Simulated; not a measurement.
A run of the program is set up as follows.

Contents of input.yaml:

```yaml
crystal:
  lattice:
    - [3.918170211, 0.0, 0.0]
    - [-1.9590851055, 3.3932349391, 0.0]
    - [0.0, 0.0, 4.330628]
  atoms:
    - { symbol: Zn, position: [0.6666666667, 0.3333333333, 0.5] }
    - { symbol: Ca, position: [0.0, 0.0, 0.0] }
hamiltonian:
  xc: pbe
  pseudopotentials: { kind: paw }
kpoints:
  mp_grid: { grid: [8, 8, 6] }
scf:
  occupations: { method: fermi_dirac, width: 0.05 }
output:
  forces: true
  stress: true
  eigenvalues: true
```

Potentials or basis: built-in PAW.

The run is started by

```sh
$ dft run input.yaml --threads 2 --pin off --max-ram 5120MiB --backend cpu --events-out ev --progress --plain --runs-dir out
```

Estimate the band gap on the k mesh.

none (metal or under the smearing width).

Estimate the pressure.

-0.3 GPa.

Stress tensor (GPa, compression positive):
```
 0.06  0.00  0.00
 0.00  0.06  0.00
 0.00  0.00 -0.92
```

Timing: the PBE single point behind this (2 atoms in its input) took 1.9 s of wall time on 2 threads of Arm Neoverse V1, with a peak memory of 0.34 GiB. The host was shared with other jobs. The program was a development build.
